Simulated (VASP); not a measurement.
Input of a VASP 6.6.1 run:

INCAR

```
SYSTEM = YNiC2
PREC     = Accurate       ! precision mode
ENCUT    = 520            ! plane-wave cutoff, eV
EDIFF    = 1E-7           ! SCF threshold, eV
ISMEAR   = -1             ! smearing method
SIGMA    = 0.05           ! smearing width, eV
LREAL    = .FALSE.        ! projectors in reciprocal space
LASPH    = .TRUE.         ! aspherical terms in the spheres
NELM     = 150            ! most SCF steps
ALGO     = Normal         ! electronic algorithm
ISIF     = 2              ! what is computed and relaxed
LWAVE    = .FALSE.        ! write WAVECAR
LCHARG   = .FALSE.        ! write CHGCAR
MAGMOM   = 0 0 0 0 0 1 0 0 0 0 0 0 ! initial moments
LORBIT   = 11             ! projections on sites
LSORBIT  = .TRUE.         ! spin-orbit coupling
GGA_COMPAT= .FALSE.      
LORBMOM  = .TRUE.       
LMAXMIX  = 4              ! l up to which the mixer works
METAGGA  = R2SCAN         ! meta-GGA
LMIXTAU  = .TRUE.
```

The input KPOINTS:

```
regular mesh
0
G
  5 6 6
  0 0 0
```

Contents of POSCAR:

```
YNiC2
1.0
    3.6105177600      0.0000000000      0.0000000000
    0.0000000000      2.2427958100      2.9912346600
    0.0000000000     -2.2427958100      2.9912346600
Y Ni C
1 1 2
Direct
    0.0000000000      0.0031364700      0.0031364700
    0.5000000000      0.6134320900      0.6134320900
    0.5000000000      0.1505910600      0.4558403800
    0.5000000000      0.4558403800      0.1505910600
```

File KPOINTS_OPT:

```
path GXSRAZGYX1A1TY,ZT
10
line-mode
reciprocal
 0.0000000000  0.0000000000  0.0000000000  G
 0.0000000000  0.3905460071 -0.3905460071  X

 0.0000000000  0.3905460071 -0.3905460071  X
 0.0000000000  0.0000000000 -0.5000000000  S

 0.0000000000  0.0000000000 -0.5000000000  S
-0.5000000000  0.0000000000 -0.5000000000  R

-0.5000000000  0.0000000000 -0.5000000000  R
-0.5000000000  0.3905460071 -0.3905460071  A

-0.5000000000  0.3905460071 -0.3905460071  A
-0.5000000000  0.0000000000  0.0000000000  Z

-0.5000000000  0.0000000000  0.0000000000  Z
 0.0000000000  0.0000000000  0.0000000000  G

 0.0000000000  0.0000000000  0.0000000000  G
 0.0000000000 -0.5000000000 -0.5000000000  Y

 0.0000000000 -0.5000000000 -0.5000000000  Y
 0.0000000000 -0.3905460071 -0.6094539929  X1

 0.0000000000 -0.3905460071 -0.6094539929  X1
-0.5000000000 -0.3905460071 -0.6094539929  A1

-0.5000000000 -0.3905460071 -0.6094539929  A1
-0.5000000000 -0.5000000000 -0.5000000000  T

-0.5000000000 -0.5000000000 -0.5000000000  T
 0.0000000000 -0.5000000000 -0.5000000000  Y

-0.5000000000  0.0000000000  0.0000000000  Z
-0.5000000000 -0.5000000000 -0.5000000000  T
```

Potentials or basis: VASP PAW PBE potentials, release 64 (Y_sv, Ni, C).

Command:

```sh
$ cat potpaw_PBE.64/Y_sv/POTCAR potpaw_PBE.64/Ni/POTCAR potpaw_PBE.64/C/POTCAR > POTCAR
$ mpirun -np 1 vasp_ncl > vasp.out
```

Problem. Predict the pressure.

Solution. 0.1 GPa.

Problem. Predict the largest force.

Solution. 0.096 eV/Å.

Problem. Predict the net moment.

Solution. 0.00 μB per cell.

Moments on the atoms (μB; x, y, z):
```
Y   0.00 0.00 0.00
Ni  0.00 0.00 0.00
C   0.00 0.00 0.00
C   0.00 0.00 0.00
```

Caveat: the PAW data sets were made with another functional, which shifts forces and pressure a little.

Time and hardware: the r2SCAN band structure with spin-orbit coupling behind this (4 atoms in its input) took 29 min of wall time on one MPI rank of Intel Xeon 6975P-C (Granite Rapids). The host was shared with other jobs, which can slow a run.
